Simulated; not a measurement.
ZnNi: strain energy, fitted

ZnNi, P4/mmm, a = 2.713 Å, c = 3.280 Å. The structure is a COD entry; whether it is the stable form wasn't checked. The program: PBE, PAW, 420 eV, Γ-centred 16×16×12 mesh on 2 atoms, Gaussian smearing 0.10 eV; no spin polarisation. Series: uniaxial strain along c, with a, b and atoms relaxed; x is the strain in per cent. y is the free energy over the unstrained cell, V0 = 12.073 Å³/atom.

```tsv
x (%)	y (meV/atom)
-3.0	?
-2.0	0.88
-1.0	0.21
0.0	0.00
1.0	0.19
2.0	0.78
3.0	1.81
```

Q: Fit y = c2 x² + c3 x³ to the other rows, turn c2 into a modulus, and predict the missing energy.

A: Least squares on the rows shown. y = 0.2105 x² − 0.003610 x³. In eV per unit strain² c2 is 2.105; this is Young's modulus along the axis (E = ½ Y V0 ε²): 2 × 2.105 × 160.2 / (12.073) = 56 GPa. Energies this small carry numerical noise of a few hundredths of a meV. With a term in x⁴ added, the coefficient of x² becomes 0.1975, 6 % less, which shows how far this figure hangs on the form. At x = -3.0 the fit asked for gives 1.99 meV/atom. The run gave 2.02 meV/atom, so the fit is 0.03 meV/atom too low, within twice the rms miss on the fitted rows (0.02 meV/atom).

Wall times with 2 atoms in the input, where recorded: PBE single point, 7.3 s; PBE cell relaxation (6 runs), 35 to 40 s each. They ran on one thread (processor not recorded). This isn't a like-for-like benchmark. The program was a development build.
